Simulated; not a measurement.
## HBr: do energies and stresses tell the same story?

These are results of DFT PBE+D3(BJ), scalar-relativistic, plane waves, PAW, not measurements.

Cutoff 420 eV; k points 6×6×4 on the computed 4-atom cell (Γ-centred); Gaussian smearing, width 0.02 eV; no spin polarisation.

Relaxed cell: Cmc2_1, a = 6.392 Å, b = 5.271 Å, c = 5.341 Å, α = 90.00°, β = 90.00°, γ = 90.00°, 4 atoms in the primitive cell. Whether it is the stable form of this composition wasn't checked.

Energies at zero smearing and pressures from the stress tensor, at volumes with shape and atoms relaxed:
```
V (Å³/atom) E − E(first) (meV/atom) P (GPa)
     19.795                     0.00    1.039
     20.470                    -3.61    0.699
     21.145                    -5.92    0.416
     21.820                    -7.15    0.190
     22.494                    -7.54   -0.004
     23.169                    -7.23   -0.129
     23.844                    -6.39   -0.260
     24.744                    -4.65   -0.368
```

Check P = −dE/dV between neighbouring volumes, and get the bulk modulus from the pressures alone.

With 1 eV/Å³ = 160.2 GPa:
```csv
middle V (Å³/atom),−ΔE/ΔV (GPa),mean P (GPa)
20.132,0.857,0.869
20.807,0.548,0.557
21.482,0.293,0.303
22.157,0.092,0.093
22.832,-0.074,-0.066
23.507,-0.200,-0.194
24.294,-0.311,-0.314
```

The two differ by 0.011 GPa at most. The mean of two end pressures misses the average over a step by about ΔV² P″/12, up to 0.006 GPa here; with that taken off 0.006 GPa remains. Around V = 22.494 Å³/atom, the two neighbours give B = −V ΔP/ΔV = 22.494 × 0.319 / 1.350 = 5.3 GPa, against B0 = 5.3 GPa from the Birch–Murnaghan fit of the energies.

Wall time of the runs with 4 atoms in the input, where recorded: PBE+D3(BJ) fixed-volume relaxation (7 runs), 11 to 16 s each on one thread of AMD EPYC 9R14 (Zen 4); PBE+D3(BJ) cell relaxation, 42 s on one thread of Arm Neoverse V1; PBE+D3(BJ) single point, 68 s on one thread of Arm Neoverse V1. Launch command: `dft run input.yaml --threads 1 --pin off --max-ram 2560MiB --backend cpu --events-out ev --progress --plain --runs-dir out`. Each time covers all that its run computed. The hosts were shared, and the program was a development build.
